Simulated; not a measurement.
## Pressure against volume: SrTl

```xyz
2
Lattice="4.0629 0.0000 0.0000 0.0000 4.0629 0.0000 0.0000 0.0000 4.0629" Properties=species:S:1:pos:R:3 pbc="T T T"
Sr    0.0000    0.0000    0.0000
Tl    2.0314    2.0314    2.0314
```

The cell is the one relaxed in the Materials Project (mp-2434), not relaxed further here; entries there can be hypothetical.

No spin–orbit coupling, which matters for the heavy atoms here.

All numbers are computed: DFT, PBEsol, all-electron LAPW, scalar-relativistic; DFT, PBEsol, PAW with the program's default frozen-core files, scalar-relativistic.

For LAPW: a Γ-centred 10×10×10 k mesh, Fermi–Dirac smearing of 0.05 eV, basis error target 0.25 meV/atom, no spin polarisation. PAW takes a cutoff of 420 eV at this cell (files made with PBE, cores remade for this functional). The runs share mesh, smearing and spin set-up. Plane-wave (PAW) pressures include the program's estimate of the Pulay term.

The cell above is scaled evenly, with fractional coordinates and shape held.

| V/V(cell) | V (Å³/atom) | P, LAPW (GPa) | P, PAW (GPa) | free energy over the lowest listed, PAW (meV/atom) |
| --- | --- | --- | --- | --- |
| 0.9500 | 31.856 | 0.65 | 0.65 | 1.2 |
| 0.9750 | 32.694 | -0.16 | -0.16 | 0.0 |
| 1.0000 | 33.532 | -0.86 | -0.86 | 2.7 |
| 1.0250 | 34.371 | ? | ? | ? |
| 1.0500 | 35.209 | -1.98 | -1.98 | 17.8 |

(1) Fill in the row V/V(cell) = 1.0250.

(2) What do Birch–Murnaghan fits to the pressures give?

## Answers

(1) P, LAPW (GPa) = -1.46, P, PAW (GPa) = -1.46, free energy over the lowest listed, PAW (meV/atom) = 8.8.

(2) LAPW: V0 = 32.52 Å³/atom, B0 = 30 GPa, B0′ = 4.7; PAW: V0 = 32.52 Å³/atom, B0 = 30 GPa, B0′ = 4.7.

Run times: 10 timed runs behind this (inputs of 2 atoms) took 4.1 to 24 s of wall time each (median 16 s), on one thread (processor not recorded). The program was a development build.
